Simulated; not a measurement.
## Pd2B: pressure against volume

Pd2B, Pnnm, a = 4.767 Å, b = 5.148 Å, c = 3.156 Å. The structure is a COD entry; whether it is the stable form wasn't checked. The program: PBE, PAW, 420 eV, Γ-centred 8×8×12 mesh on 6 atoms, Gaussian smearing 0.10 eV; no spin polarisation. Shape and atoms are relaxed at each volume; pressure is positive in compression.

| V (Å³/atom) | P (GPa) |
| --- | --- |
| 11.360 | ? |
| 11.747 | 20.89 |
| 12.135 | 12.60 |
| 12.522 | 5.71 |
| 12.909 | 0.01 |
| 13.296 | -4.66 |
| 13.684 | -8.45 |
| 14.200 | -12.18 |

Problem. Take V0 = 12.909 Å³/atom, count pressures from its P0 = 0.01 GPa, fit the third-order Birch–Murnaghan form to the other rows, and predict the missing pressure.

Solution. With the Eulerian strain f = ½[(V0/V)^(2/3) − 1] and y = (P − P0)/[3f(1 + 2f)^(5/2)], the form is the line y = B0 + 1.5 B0 (B0′ − 4) f. Rows (f, y): 0.03245, 183.3; 0.02104, 179.9; 0.01025, 176.2; -0.00975, 167.7; -0.01906, 163.1; -0.03078, 154.7. Means f = 0.0006917, y = 170.82; Σ(Δf)² = 0.003004, ΣΔfΔy = 1.325; the slope is their ratio. y = 170.5 + 441.1 f GPa, so B0 = 170.5 GPa and B0′ = 4 + 2 × (441.1)/(3 × 170.5) = 5.72. At V = 11.360, f = 0.04448, y = 190.12 and P = 31.40 GPa. The run gave 30.81 GPa, so the fit is 0.59 GPa too high, 1.4 % of the span of the series, against an rms of 0.10 GPa on the fitted rows. The row lies outside the fitted range. The points of y bend away from a line: a fourth-order term fitted to them gives P = 30.57 GPa at this row's volume (the line 31.40, the run 30.81).

Cost: 8 runs of about 13 core-minutes in all, on Intel Xeon Platinum 8488C (Sapphire Rapids) (shared hosts).